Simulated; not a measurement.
KMnP: which magnetic state is lowest?

Method: DFT PBE, scalar-relativistic, plane waves, PAW.

```
K Mn P
1.0
     4.27500    0.00000    0.00000
     0.00000    4.27500    0.00000
     0.00000    0.00000    7.66800
K Mn P
2 2 2
Direct
  0.50000 0.00000 0.64400
  0.00000 0.50000 0.35600
  0.00000 0.00000 0.00000
  0.50000 0.50000 0.00000
  0.50000 0.00000 0.18800
  0.00000 0.50000 0.81200
```

The plane-wave cutoff is 420 eV. The Γ-centred k-mesh is 8×8×6 and the occupation rule is Gaussian smearing, 0.1 eV. The list of starting moments (μB, in atom order) is 0 0 4 4 0 0. The check for lower electronic states after the SCF is off.

Signs run over the atoms with starting moments. The large starts are 0 0 5 5 0 0 μB. The small starts are 0 0 0.5 0.5 0 0 μB. Site moments are spin moments in atom-centred spheres that scale with the neighbour distance. The states are those that the runs reached from these starts; a lower one can exist.

**Question.** Starts tried: no spin; ferromagnetic; large parallel starting moments; antiferromagnetic in the cell, signs +-; small parallel starting moments. Which state comes out lowest, and what are the moments?

**Answer.** The lowest state is antiferromagnetic, reached from the start “antiferromagnetic in the cell, signs +-”, with site moments (μB) Mn +3.76, Mn -3.76.

| start | ends | energy above lowest (meV/atom) | site moments (μB) | gap on mesh (eV) | P (GPa) |
| --- | --- | --- | --- | --- | --- |
| no spin | non-magnetic | 467 | none over 0.05 | metal | -11.9 |
| ferromagnetic | ferromagnetic | 161 | Mn +3.78 (×2) | metal | -2.0 |
| large parallel starting moments | ferromagnetic | 161 | Mn +3.78 (×2) | metal | -2.0 |
| antiferromagnetic in the cell, signs +- | antiferromagnetic | 0.00 | Mn +3.76, Mn -3.76 | 0.78 | -3.3 |
| small parallel starting moments | ferromagnetic | 161 | Mn +3.78 (×2) | metal | -2.0 |

Timing: 5 timed runs behind this (PBE single point; inputs of 6 atoms) needed 16 to 98 s of wall time each (median 59 s), on one thread of Arm Neoverse V2. Launch command: `dft run input.yaml --threads 1 --pin off --max-ram 2560MiB --backend cpu --events-out ev --progress --plain --runs-dir out`. The hosts were shared with other jobs. The program was a development build.
